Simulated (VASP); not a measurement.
LiAu:

```
CELL_PARAMETERS angstrom
3.08395 0.00000 0.00000
0.00000 3.08395 0.00000
0.00000 0.00000 3.08395
ATOMIC_POSITIONS crystal
Li 0.00000 0.00000 0.00000
Au 0.50000 0.50000 0.50000
```

The cell comes from a database or a generator and needn't be the stable form of this composition.

| Quantity | Value |
| --- | --- |
| Program | VASP 6.6.1 |
| Task | relaxation of cell and atoms |
| Functional | PBEsol |
| Potentials or basis | VASP PAW PBE potentials, release 64 (Li_sv, Au) |
| Cutoff | 600 eV |
| k mesh | 14 × 14 × 14 |
| Occupations | gaussian, width 0.1 eV |
| Spin | no spin polarisation |

At the start: pressure -1.8 GPa; volume 14.67 Å³/atom.

Problem. How do energy, volume and symmetry change on relaxing?

Solution. Over 3 steps the energy falls by 2.3 meV/atom and the volume is 14.26 Å³/atom (-2.8 %); space group Pm-3m (No. 221, to 0.05 Å).

The path:
| step | energy change (eV) | largest force (eV/Å) | pressure (GPa) | volume (Å³) |
| --- | --- | --- | --- | --- |
| 1 | 0.0000 | 0.0000 | -1.80 | 29.33 |
| 2 | -0.0046 | 0.0000 | -0.27 | 28.64 |
| 3 | -0.0047 | 0.0000 | 0.02 | 28.52 |

Final structure:
```
CELL_PARAMETERS angstrom
3.05532 0.00000 0.00000
0.00000 3.05532 0.00000
0.00000 0.00000 3.05532
ATOMIC_POSITIONS crystal
Li 0.00000 0.00000 0.00000
Au 0.50000 0.50000 0.50000
```

Caveat: the cutoff is under 1.25 times the usual one of these potentials, so pressure, stress and relaxed cells hold a basis-set (Pulay) error; the PAW data sets were made with another functional, which shifts forces and pressure a little.

The PBEsol cell relaxation behind this (2 atoms in its input) took 52 s of wall time on one MPI rank of AMD EPYC 9R45 (Zen 5). Launch command: `mpirun -np 1 vasp_std > vasp.out`. The host was shared, so the time is rough.
